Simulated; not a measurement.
**Computed properties of BeTe (zincblende)**

Measured values to be reproduced:
- lattice constant a: 5.627 Å (cubic lattice constant; literature experimental value used as input to the calculation; temperature not stated; quoted in “The band structure of BeTe - a combined experimental and theoretical study”, 1997, arxiv:cond-mat/9712266)
- band gap: 2.7 eV (absolute (indirect, Gamma to X) gap; literature value quoted in the theory comparison; sample and temperature not stated; quoted in “The band structure of BeTe - a combined experimental and theoretical study”, 1997, arxiv:cond-mat/9712266)

The calculated numbers come from an electronic-structure code. The values are computed, non-magnetic.

The cell is BeTe in the zincblende structure; cell and atoms were relaxed with r2SCAN. It is cubic, F-43m (No. 216); conventional cell a = 5.657 Å, 22.63 Å³ an atom. Be has 4 Te at 2.45 Å; Te has 4 Be at 2.45 Å.

```
CELL_PARAMETERS angstrom
0.00000 2.82862 2.82862
2.82862 0.00000 2.82862
2.82862 2.82862 0.00000
ATOMIC_POSITIONS crystal
Be 0.00000 0.00000 0.00000
Te 0.25000 0.25000 0.25000
```

Gaps on the r2SCAN cell, each the least over its mesh and the special points:
```
                                    level  k mesh  gap (eV)      kind         edges  least direct gap (eV)        rough cost
                                      LDA   8×8×8      1.92  indirect         Γ → X                   3.59  2.5 core-seconds
                                      PBE   8×8×8      2.02  indirect         Γ → X                   3.64    4 core-seconds
                                  PBE+SOC   8×8×8      1.73  indirect         Γ → X                   3.31   14 core-seconds
                                   r2SCAN   8×8×8      2.38  indirect         Γ → X                   4.04    5 core-seconds
                                  r2SCANh   6×6×6      2.84  indirect         Γ → X                   4.57  120 core-seconds
                                    HSE06   6×6×6      2.69  indirect         Γ → X                   4.48  100 core-seconds
                                HSE06+SOC   4×4×4      2.40  indirect         Γ → X                   4.13  2.9 core-minutes
                                 DDH-PBE0   6×6×6      2.73  indirect         Γ → X                   4.45  110 core-seconds
                                     PBE0   6×6×6      3.35  indirect         Γ → X                   5.16  100 core-seconds
G0W0@PBE (135 empty bands, 120 eV, 4×4×4)   4×4×4      2.80         –  Γ → X (mesh)                      –   23 core-seconds
G0W0@PBE (335 empty bands, 220 eV, 4×4×4)   4×4×4      2.89         –  Γ → X (mesh)                      –  2.8 core-minutes
```
PBE: smearing of 0.02 eV; the others have fixed occupations.
Wave cutoffs: 420 eV, 500 eV (r2SCAN, r2SCANh). Set aside, since their points miss a band edge that the other levels read or their mesh is too coarse: LC-ωPBE.
The G0W0 gap is PBE's gap over the path plus the quasiparticle shift read on the mesh. The G0W0 figures hold for the stated bands, cutoff and mesh and aren't extrapolated.
Costs come from shared machines and give only the order; PBE's includes the band path. The runs had 4 threads of Arm Neoverse V1, on a shared host.

With HSE06 the valence top lies at Γ and the conduction bottom at X, 2.69 eV higher; the smallest vertical gap, at Γ, is 4.48 eV. Spin-orbit coupling changes the PBE gap by -0.29 eV, to 1.73 eV; at Γ the threefold valence level splits into a fourfold and a twofold level 0.94 eV apart, the fourfold one on top.

Taking G0W0@PBE (335 empty bands, 220 eV, 4×4×4), 2.89 eV, as the yardstick (a computed one, not at the basis limit), r2SCANh comes nearest, -0.05 eV off, at about 23 times r2SCAN's cost; G0W0 itself took about 30 times r2SCAN's cost. The others: DDH-PBE0 -0.16, HSE06 -0.20, PBE0 +0.46, r2SCAN -0.51, PBE -0.87, LDA -0.97 eV. The yardstick still moved by +0.09 eV in its last step of bands and cutoff, so this order can change. r2SCAN covers 53 % of the step from PBE to HSE06, while HSE06 needs about 20 times r2SCAN's cost (on a coarser mesh). Among these functionals the gap stays indirect.

r2SCAN (ground state on 6×6×6): ε∞: 6.88 in all directions. Born charges, averaged over directions: Be +1.44, Te -1.44 e. PBE (ground state on 6×6×6): The electronic dielectric tensor ε∞ is 7.42 in all directions. Born charges, averaged over directions: Be +1.35, Te -1.35 e.

Calculation and measurement side by side:
- Lattice constant a, measured 5.627 Å: PBE 5.664 (+0.7 %), r2SCAN 5.657 (+0.5 %), PBEsol 5.606 (-0.4 %), LDA 5.555 (-1.3 %), HSE06 5.631 (+0.1 %).
- Gap, measured 2.7 eV (indirect): LDA 1.92 (-0.78), PBE 2.02 (-0.68), PBE+SOC 1.73 (-0.97), r2SCAN 2.38 (-0.32), r2SCANh 2.84 (+0.14), HSE06 2.69 (-0.01), HSE06+SOC 2.40 (-0.30), DDH-PBE0 2.73 (+0.03), PBE0 3.35 (+0.65), G0W0@PBE (335 empty bands, 220 eV, 4×4×4) 2.89 (+0.19) eV.
The calculated lattice is static; the measured one holds thermal expansion and zero-point motion. Measured gaps include zero-point and thermal shifts, optical ones also the exciton binding, and spin-orbit coupling, which only the levels marked +SOC hold. Reports marked as nanostructured, strained, doped, implanted or mixed samples, and transport gaps, were set aside.

The meshes of the hybrids are coarse, so their gaps aren't converged to the digits shown.
